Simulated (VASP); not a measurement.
# TiSe2 (P-3m1) in VASP: notebook

The runs below take TiSe2 through single point, with LDA.

The COD entry that gives the cell may itself be a prediction, so a difference from it is no test against experiment.

Everything below comes from runs of VASP 6.6.1. Logs are shortened: lines on timing, memory, paths and dates and some standing lists are left out, and cuts for length are marked.

**1. The crystal as given**

It takes space group P-3m1 (No. 164, trigonal). Conventional cell: a = 3.536 Å, b = 3.536 Å, c = 6.004 Å, α = 90.00°, β = 90.00°, γ = 120.00°. Se (site symmetry 3m) is surrounded by 3 Ti at 2.55 Å. Ti (site symmetry -3m) has 6 Se at 2.55 Å as nearest neighbours.

**2. Single point, LDA, spin-orbit coupling, no magnetisation**

INCAR reads:

```
SYSTEM = TiSe2
PREC     = Accurate       ! precision mode
ENCUT    = 460            ! plane-wave cutoff, eV
EDIFF    = 1E-7           ! SCF threshold, eV
ISMEAR   = 0              ! smearing method
SIGMA    = 0.02           ! smearing width, eV
LREAL    = .FALSE.        ! projectors in reciprocal space
LASPH    = .TRUE.         ! aspherical terms in the spheres
NELM     = 100            ! most SCF steps
ALGO     = Normal         ! electronic algorithm
ISIF     = 2              ! what is computed and relaxed
LWAVE    = .FALSE.        ! write WAVECAR
LCHARG   = .FALSE.        ! write CHGCAR
MAGMOM   = 0 0 0 0 0 0 0 0 0 ! initial moments
LORBIT   = 11             ! projections on sites
LSORBIT  = .TRUE.         ! spin-orbit coupling
GGA_COMPAT= .FALSE.      
LMAXMIX  = 4              ! l up to which the mixer works
GGA      = CA             ! functional
NBANDS   = 40             ! bands
```

KPOINTS reads:

```
Automatic mesh
0
G
  4 4 2
  0 0 0
```

POSCAR reads:

```
TiSe2
1.0
    3.5360000000      0.0000000000      0.0000000000
   -1.7680000000      3.0622658278      0.0000000000
    0.0000000000      0.0000000000      6.0040000000
Se Ti
2 1
Direct
    0.6666666667      0.3333333333      0.7448000000
    0.3333333333      0.6666666667      0.2552000000
    0.0000000000      0.0000000000      0.0000000000
```

Potentials or basis: VASP PAW LDA potentials, release 64 (Se, Ti_sv).

Run with:

```sh
$ cat potpaw_LDA.64/Se/POTCAR potpaw_LDA.64/Ti_sv/POTCAR > POTCAR
$ mpirun -np 1 vasp_ncl > vasp.out
```

OUTCAR:

```text
SYSTEM = TiSe2
   PREC = Accurate
   ENCUT = 460
   EDIFF = 1E-7
   ISMEAR = 0
   LREAL = .FALSE.
   LASPH = .TRUE.
   NELM = 100
   ISIF = 2
   LORBIT = 11
   LSORBIT = .TRUE.
   GGA = CA

 Found      8 irreducible k-points:

 Following reciprocal coordinates:
            Coordinates               Weight
  0.000000  0.000000  0.000000      1.000000
  0.250000 -0.000000  0.000000      6.000000
  0.500000 -0.000000  0.000000      3.000000
  0.250000  0.250000  0.000000      6.000000
  0.000000  0.000000  0.500000      1.000000
  0.250000 -0.000000  0.500000      6.000000
   k-points           NKPTS =      8   k-points in BZ     NKDIM =      8   number of bands    NBANDS=     40
   number of dos      NEDOS =    301   number of ions     NIONS =      3
   total plane-waves  NPLWV =  32928
   dimension x,y,z NGX =    28 NGY =   28 NGZ =   42
   dimension x,y,z NGXF=    56 NGYF=   56 NGZF=   84
   ions per type =               2   1
   NGX,Y,Z   is equivalent  to a cutoff of  13.16, 13.16, 11.63 a.u.
   NGXF,Y,Z  is equivalent  to a cutoff of  26.33, 26.33, 23.26 a.u.
 SYSTEM =  TiSe2
   PREC   = accura    normal or accurate (medium, high low for compatibility)
   ISTART =      0    job   : 0-new  1-cont  2-samecut
   ICHARG =      2    charge: 1-file 2-atom 10-const
   ISPIN  =      1    spin polarized calculation?
   LNONCOLLINEAR =      T non collinear calculations
   LSORBIT =      T    spin-orbit coupling
   LASPH  =      T    aspherical Exc in radial PAW
   ENCUT  =  460.0 eV  33.81 Ry    5.81 a.u.   6.18  6.18 10.50*2*pi/ulx,y,z
   NELM   =    100;   NELMIN=  2; NELMDL= -5     # of ELM steps
   EDIFF  = 0.1E-06   stopping-criterion for ELM
   LREAL  =      F    real-space projection
   EDIFFG = 0.1E-05   stopping-criterion for IOM
   NSW    =      0    number of steps for IOM
   IBRION =     -1    ionic relax: 0-MD 1-quasi-New 2-CG
   NFREE  =      0    steps in history (QN), initial steepest desc. (CG)
   ISIF   =      2    stress and relaxation
   ISYM   =      2    0-nonsym 1-usesym 2-fastsym
   POTIM  = 0.5000    time-step for ionic-motion
   TEBEG  =    0.0;   TEEND  =   0.0 temperature during run
   PSTRESS=    0.0 pullay stress
   NELECT =      24.0000    total number of electrons
   NUPDOWN=      -1.0000    fix difference up-down
   EMIN   =  10.00;   EMAX   =-10.00  energy-range for DOS
   EFERMI =   0.00;   METHOD = LEGACY
   ISMEAR =     0;   SIGMA  =   0.02  broadening in eV -4-tet -1-fermi 0-gaus
   EFERMI_NEDOS =   21; number of points for ismear=-14 and -15
   IALGO  =     38    algorithm
   IMIX   =      4    mixing-type and parameters
     AMIX     =   0.40;   BMIX     =  1.00
     AMIX_MAG =   1.60;   BMIX_MAG =  1.00
  volume/ion in A,a.u.               =      21.67       146.24
  Fermi-wavevector in a.u.,A,eV,Ry     =   1.174393  2.219280 18.765127  1.379198
  Thomas-Fermi vector in A             =   2.310790
   LORBIT       =     11    0 simple, 1 ext, 2 COOP (PROOUT), +10 PAW based schemes
   GGA     = CA    functional components
   LHFCALC =     F    Hartree Fock is set to
   AEXX    =    0.0000 exact exchange contribution
   IVDW    =     0    specifies the selected vdW correction
   LEPSILON=     F    determine dielectric tensor
   LRPA    =     F    only Hartree local field effects (RPA)
 Gauss-broadening in eV      SIGMA  =   0.02
  energy-cutoff  :      460.00
  volume of cell :       65.01
 maximum number of plane-waves:      2944
 NGX is ok and might be reduce to    28
   NGX = 13   NGY = 13   NGZ = 21

 number of electron      23.9999999 magnetization       0.0000000      0.0000000      0.0000000

 number of electron      23.9999999 magnetization       0.0000000     -0.0000000     -0.0000000

 number of electron      23.9999999 magnetization       0.0000000     -0.0000000      0.0000000

 Free energy of the ion-electron system (eV)
  ---------------------------------------------------
  ext. energy  EPLUGINS =         0.00000000
  ---------------------------------------------------
  free energy    TOTEN  =       -20.23059589 eV

  energy without entropy =      -20.22962159  energy(sigma->0) =      -20.23010874

 E-fermi :   4.7946     XC(G=0): -10.2950

 val. band max:        4.7547912607   @ k =   0.0000   0.0000   0.0000
 cond. band min:       4.8006709039   @ k =   0.5000  -0.0000   0.0000
 fundamental gap:      0.0458796432
 Fermi energy:         4.7945986824

 k-point     1 :       0.0000    0.0000    0.0000
  band No.  band energies     occupation
      1     -52.1203      1.00000
      2     -52.1203      1.00000
      3     -29.1699      1.00000
      4     -29.1699      1.00000
      5     -28.5260      1.00000
      6     -28.5260      1.00000
[... 28 lines left out ...]
     35      10.3182      0.00000
     36      10.3182      0.00000

 k-point     2 :       0.2500   -0.0000    0.0000
  band No.  band energies     occupation
      1     -52.1163      1.00000
      2     -52.1163      1.00000
      3     -29.1846      1.00000
      4     -29.1846      1.00000
      5     -28.5412      1.00000
      6     -28.5412      1.00000
[... 28 lines left out ...]
     35      11.6914      0.00000
     36      11.6914      0.00000
[... 115 lines left out ...]
     35      10.7978      0.00000
     36      10.7978      0.00000

 k-point     6 :       0.2500   -0.0000    0.5000
  band No.  band energies     occupation
      1     -52.1162      1.00000
      2     -52.1162      1.00000
      3     -29.1846      1.00000
      4     -29.1846      1.00000
      5     -28.5412      1.00000
      6     -28.5412      1.00000
[... 28 lines left out ...]
     35      11.4709      0.00000
     36      11.4709      0.00000

 [... further k-points ...]

 [bands above 36 left out]

------------------------ aborting loop because EDIFF is reached ----------------------------------------

  FORCE on cell =-STRESS in cart. coord.  units (eV):
  Direction    XX          YY          ZZ          XY          YZ          ZX
  --------------------------------------------------------------------------------------
  -------------------------------------------------------------------------------------
  Total       -2.1611202     -2.1611202     -1.1440188     -0.0000000      0.0000000      0.0000000
  in kB      -53.2590833    -53.2590833    -28.1934312     -0.0000000      0.0000000      0.0000000
  external PRESSURE =     -44.9038659 kB  Pullay stress =       0.0000000 kB

 VOLUME and BASIS-vectors are now :
 -----------------------------------------------------------------------------
  energy-cutoff  :      460.00
  volume of cell :       65.01
      direct lattice vectors                 reciprocal lattice vectors
     3.536000000  0.000000000  0.000000000     0.282805430  0.163277791  0.000000000
    -1.768000000  3.062265828  0.000000000     0.000000000  0.326555582  0.000000000
     0.000000000  0.000000000  6.004000000     0.000000000  0.000000000  0.166555630

 POSITION                                       TOTAL-FORCE (eV/Angst)
 -----------------------------------------------------------------------------------
      1.76800      1.02076      4.47178         0.000000      0.000000      0.181535
     -0.00000      2.04151      1.53222        -0.000000     -0.000000     -0.181535
      0.00000      0.00000      0.00000         0.000000      0.000000      0.000000
 -----------------------------------------------------------------------------------
    total drift:                                0.000000     -0.000000      0.000000

  FREE ENERGIE OF THE ION-ELECTRON SYSTEM (eV)
  ---------------------------------------------------
  free  energy   TOTEN  =       -20.2305958919 eV

  energy  without entropy=      -20.2296215932  energy(sigma->0) =      -20.23010874

 Spin-Orbit-Coupling matrix elements

 Ion:    1  E_soc:     -0.0511817
 l=   1
     0.0000000    -0.0089162    -0.0077642
    -0.0089162     0.0000000    -0.0089162
    -0.0077642    -0.0089162     0.0000000
 l=   2
     0.0000000     0.0000001     0.0000000     0.0000001    -0.0000012
     0.0000001     0.0000000     0.0000015     0.0000035     0.0000001
     0.0000000     0.0000015     0.0000000     0.0000015     0.0000000
     0.0000001     0.0000035     0.0000015     0.0000000     0.0000001
    -0.0000012     0.0000001     0.0000000     0.0000001     0.0000000
 l=   3
     0.0000000     0.0000000     0.0000000     0.0000000     0.0000000     0.0000000     0.0000000
     0.0000000     0.0000000     0.0000000     0.0000000     0.0000000     0.0000000     0.0000000
     0.0000000     0.0000000     0.0000000     0.0000000     0.0000000     0.0000000     0.0000000
     0.0000000     0.0000000     0.0000000     0.0000000     0.0000000     0.0000000     0.0000000
     0.0000000     0.0000000     0.0000000     0.0000000     0.0000000     0.0000000     0.0000000
     0.0000000     0.0000000     0.0000000     0.0000000     0.0000000     0.0000000     0.0000000
     0.0000000     0.0000000     0.0000000     0.0000000     0.0000000     0.0000000     0.0000000

 Ion:    2  E_soc:     -0.0511817
 l=   1
     0.0000000    -0.0089162    -0.0077642
    -0.0089162     0.0000000    -0.0089162
    -0.0077642    -0.0089162     0.0000000
 l=   2
     0.0000000     0.0000001     0.0000000     0.0000001    -0.0000012
     0.0000001     0.0000000     0.0000015     0.0000035     0.0000001
     0.0000000     0.0000015     0.0000000     0.0000015     0.0000000
     0.0000001     0.0000035     0.0000015     0.0000000     0.0000001
    -0.0000012     0.0000001     0.0000000     0.0000001     0.0000000
 l=   3
     0.0000000     0.0000000     0.0000000     0.0000000     0.0000000     0.0000000     0.0000000
     0.0000000     0.0000000     0.0000000     0.0000000     0.0000000     0.0000000     0.0000000
     0.0000000     0.0000000     0.0000000     0.0000000     0.0000000     0.0000000     0.0000000
     0.0000000     0.0000000     0.0000000     0.0000000     0.0000000     0.0000000     0.0000000
     0.0000000     0.0000000     0.0000000     0.0000000     0.0000000     0.0000000     0.0000000
     0.0000000     0.0000000     0.0000000     0.0000000     0.0000000     0.0000000     0.0000000
     0.0000000     0.0000000     0.0000000     0.0000000     0.0000000     0.0000000     0.0000000

 Ion:    3  E_soc:     -0.0129128
 l=   1
     0.0000000    -0.0018746    -0.0018442
    -0.0018746     0.0000000    -0.0018746
    -0.0018442    -0.0018746     0.0000000
 l=   2
     0.0000000    -0.0000821     0.0000000    -0.0000821    -0.0001614
    -0.0000821     0.0000000    -0.0001281    -0.0001170    -0.0000821
     0.0000000    -0.0001281     0.0000000    -0.0001281     0.0000000
    -0.0000821    -0.0001170    -0.0001281     0.0000000    -0.0000821
    -0.0001614    -0.0000821     0.0000000    -0.0000821     0.0000000
 l=   3
     0.0000000     0.0000000     0.0000000     0.0000000     0.0000000     0.0000000     0.0000000
     0.0000000     0.0000000     0.0000000     0.0000000     0.0000000     0.0000000     0.0000000
     0.0000000     0.0000000     0.0000000     0.0000000     0.0000000     0.0000000     0.0000000
     0.0000000     0.0000000     0.0000000     0.0000000     0.0000000     0.0000000     0.0000000
     0.0000000     0.0000000     0.0000000     0.0000000     0.0000000     0.0000000     0.0000000
     0.0000000     0.0000000     0.0000000     0.0000000     0.0000000     0.0000000     0.0000000
     0.0000000     0.0000000     0.0000000     0.0000000     0.0000000     0.0000000     0.0000000

 total charge

# of ion       s       p       d       tot
------------------------------------------
    1        1.475   2.345   0.035   3.855
    2        1.475   2.345   0.035   3.855
    3        2.178   6.162   1.865  10.205
--------------------------------------------------
tot          5.128  10.852   1.935  17.916

 magnetization (x)

# of ion       s       p       d       tot
------------------------------------------
    1        0.000   0.000   0.000   0.000
    2        0.000   0.000   0.000   0.000
    3       -0.000  -0.000   0.000  -0.000
--------------------------------------------------
tot         -0.000  -0.000   0.000   0.000

 magnetization (y)

# of ion       s       p       d       tot
------------------------------------------
    1        0.000   0.000   0.000   0.000
    2        0.000   0.000   0.000   0.000
    3        0.000   0.000   0.000   0.000
--------------------------------------------------
tot          0.000   0.000   0.000   0.000

 magnetization (z)

# of ion       s       p       d       tot
------------------------------------------
    1        0.000   0.000   0.000   0.000
    2        0.000   0.000   0.000   0.000
    3        0.000   0.000   0.000   0.000
--------------------------------------------------
tot          0.000   0.000   0.000   0.000
```

Run time: 28 s. Hardware: 1 thread of Intel Xeon 6975P-C (Granite Rapids), shared host; peak memory 0.25 GiB.

The run converged, but some of its settings lie outside the range that counts as converged, so its numbers aren't taken as properties of the crystal.

Results:

| Item | Value |
| --- | --- |
| Free energy | -20.2306 eV |
| Pressure | -4.5 GPa |
| Largest force | 0.182 eV/Å |
| Valence electrons inside the program's atomic spheres | Se 3.85; Ti 10.21 |

Caveat: the k mesh is coarse (spacing up to 0.52 Å⁻¹), so the values aren't converged.

**3. Single point, LDA, spin-orbit coupling, no magnetisation**

Changes to INCAR since step 2:

```diff
@@ -2,3 +2,3 @@
 PREC     = Accurate       ! precision mode
-ENCUT    = 460            ! plane-wave cutoff, eV
+ENCUT    = 340            ! plane-wave cutoff, eV
 EDIFF    = 1E-7           ! SCF threshold, eV
```

KPOINTS reads:

```
Automatic mesh
0
G
  5 5 3
  0 0 0
```

POSCAR is that of step 2.

Potentials or basis: VASP PAW LDA potentials, release 64 (Se, Ti_sv).

Run with:

```sh
$ cat potpaw_LDA.64/Se/POTCAR potpaw_LDA.64/Ti_sv/POTCAR > POTCAR
$ mpirun -np 1 vasp_ncl > vasp.out
```

Wall time 21 s (1 thread of Intel Xeon 6975P-C (Granite Rapids), shared host); peak memory 0.2 GiB.

The run converged, but some of its settings lie outside the range that counts as converged, so its numbers aren't taken as properties of the crystal.

Results:

```
Free energy                                           : -20.2844 eV
Pressure                                              : -4.7 GPa
Largest force                                         : 0.193 eV/Å
Valence electrons inside the program's atomic spheres : Se 3.85; Ti 10.20
```

Caveat: the k mesh is coarse (spacing up to 0.41 Å⁻¹), so the values aren't converged; the cutoff is under 1.25 times the usual one of these potentials, so pressure, stress and relaxed cells hold a basis-set (Pulay) error.

**4. Single point, LDA, spin-orbit coupling, no magnetisation**

Changes to INCAR since step 3:

```diff
@@ -2,3 +2,3 @@
 PREC     = Accurate       ! precision mode
-ENCUT    = 340            ! plane-wave cutoff, eV
+ENCUT    = 650            ! plane-wave cutoff, eV
 EDIFF    = 1E-7           ! SCF threshold, eV
```

KPOINTS reads:

```
Automatic mesh
0
G
  4 4 2
  0 0 0
```

POSCAR is that of step 3.

Run with:

```sh
$ cat potpaw_LDA.64/Se/POTCAR potpaw_LDA.64/Ti_sv/POTCAR > POTCAR
$ mpirun -np 1 vasp_ncl > vasp.out
```

Run time: 47 s. Hardware: 1 thread of Intel Xeon 6975P-C (Granite Rapids), shared host; peak memory 0.31 GiB.

The run converged, but some of its settings lie outside the range that counts as converged, so its numbers aren't taken as properties of the crystal.

What came out:

| Item | Value |
| --- | --- |
| Free energy | -20.2310 eV |
| Pressure | -4.4 GPa |
| Largest force | 0.183 eV/Å |
| Valence electrons inside the program's atomic spheres | Se 3.85; Ti 10.21 |

Caveat: the k mesh is coarse (spacing up to 0.52 Å⁻¹), so the values aren't converged.

**5. Single point, LDA, spin-orbit coupling, no magnetisation**

Changes to INCAR since step 4:

```diff
@@ -2,3 +2,3 @@
 PREC     = Accurate       ! precision mode
-ENCUT    = 650            ! plane-wave cutoff, eV
+ENCUT    = 340            ! plane-wave cutoff, eV
 EDIFF    = 1E-7           ! SCF threshold, eV
```

KPOINTS reads:

```
Automatic mesh
0
G
  6 6 3
  0 0 0
```

POSCAR is that of step 4.

Run with:

```sh
$ cat potpaw_LDA.64/Se/POTCAR potpaw_LDA.64/Ti_sv/POTCAR > POTCAR
$ mpirun -np 1 vasp_ncl > vasp.out
```

Wall time 28 s (1 thread of Intel Xeon 6975P-C (Granite Rapids), shared host); peak memory 0.21 GiB.

These settings aren't checked as converged: the numbers below hold their error.

What came out:

- Free energy: -20.2994 eV
- Pressure: -4.6 GPa
- Largest force: 0.206 eV/Å
- Valence electrons inside the program's atomic spheres: Se 3.85; Ti 10.20

Caveat: the cutoff is under 1.25 times the usual one of these potentials, so pressure, stress and relaxed cells hold a basis-set (Pulay) error.

**6. Single point, LDA, spin-orbit coupling, no magnetisation**

Changes to INCAR since step 5:

```diff
@@ -2,3 +2,3 @@
 PREC     = Accurate       ! precision mode
-ENCUT    = 340            ! plane-wave cutoff, eV
+ENCUT    = 400            ! plane-wave cutoff, eV
 EDIFF    = 1E-7           ! SCF threshold, eV
```

KPOINTS is that of step 5.

POSCAR is that of step 5.

Potentials or basis: VASP PAW LDA potentials, release 64 (Se, Ti_sv).

Run with:

```sh
$ cat potpaw_LDA.64/Se/POTCAR potpaw_LDA.64/Ti_sv/POTCAR > POTCAR
$ mpirun -np 1 vasp_ncl > vasp.out
```

Run time: 30 s. Hardware: 1 thread of Intel Xeon 6975P-C (Granite Rapids), shared host; peak memory 0.23 GiB.

These settings aren't checked as converged: the numbers below hold their error.

Results:

```yaml
Free_energy: -20.3018 eV
Pressure: -4.6 GPa
Largest_force: 0.215 eV/Å
Valence_electrons_inside_the_program's_atomic_spheres: Se 3.86; Ti 10.20
```
